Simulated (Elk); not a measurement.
# Bands of K

```
K
1.0
     4.31044    0.00000    0.00000
     0.00000    4.31044    0.00000
     0.00000    0.00000    4.31044
K
1
Cartesian
  0.0000 0.0000 0.0000
```

Conventional cell: a = 4.310 Å, b = 4.310 Å, c = 4.310 Å, α = 90.00°, β = 90.00°, γ = 90.00°. K (atom 1) is surrounded by 6 K at 4.31 Å.

Structure from Materials Project entry mp-998881 (possibly hypothetical), not relaxed further.

The calculation used Elk 11.2.3 with local patches, DFT, PBE, all-electron APW+lo, Dirac cores, scalar-relativistic bands.

Settings: a Γ-centred 8×8×8 k mesh, Fermi–Dirac smearing of 0.0544 eV, R·Kmax = 8 on the mean sphere radius, lmax = 10, no spin polarisation; local orbitals for empty d or f shells were added to the species files; no run of a second program bears this one out, and levels, gaps and moments can depend on Elk's basis and start.

Points in fractions of the reciprocal vectors of this cell: Γ (0, 0, 0), X (0, 0.5, 0), M (0.5, 0.5, 0), R (0.5, 0.5, 0.5). The path joins them by straight lines in the order Γ–X–M–Γ–R–X–R–M; legs that retrace an earlier one aren't tabulated. Energies are in eV from the Fermi level.

Question: List the levels at M between -5 and 5 eV.

Answer: 1.12, 2.04, 2.12 (×2).

Question: List the levels at R between -5 and 5 eV.

Answer: 2.27 (×3), 4.22, 4.24 (×3).

Question: List the levels at X between -5 and 5 eV.

Answer: -0.07, 0.16, 3.46, 4.60 (×2).

Question: What is the band gap?

Answer: none: with an odd electron count and no spin polarisation the bands can't all be full, a metal in this set-up (spin order or a larger cell could open a gap).

The Elk run behind this needed 27 s of wall time on one thread of Intel Xeon Platinum 8488C (Sapphire Rapids). Command: `OMP_NUM_THREADS=1 elk`. The host was shared, so the time is rough.
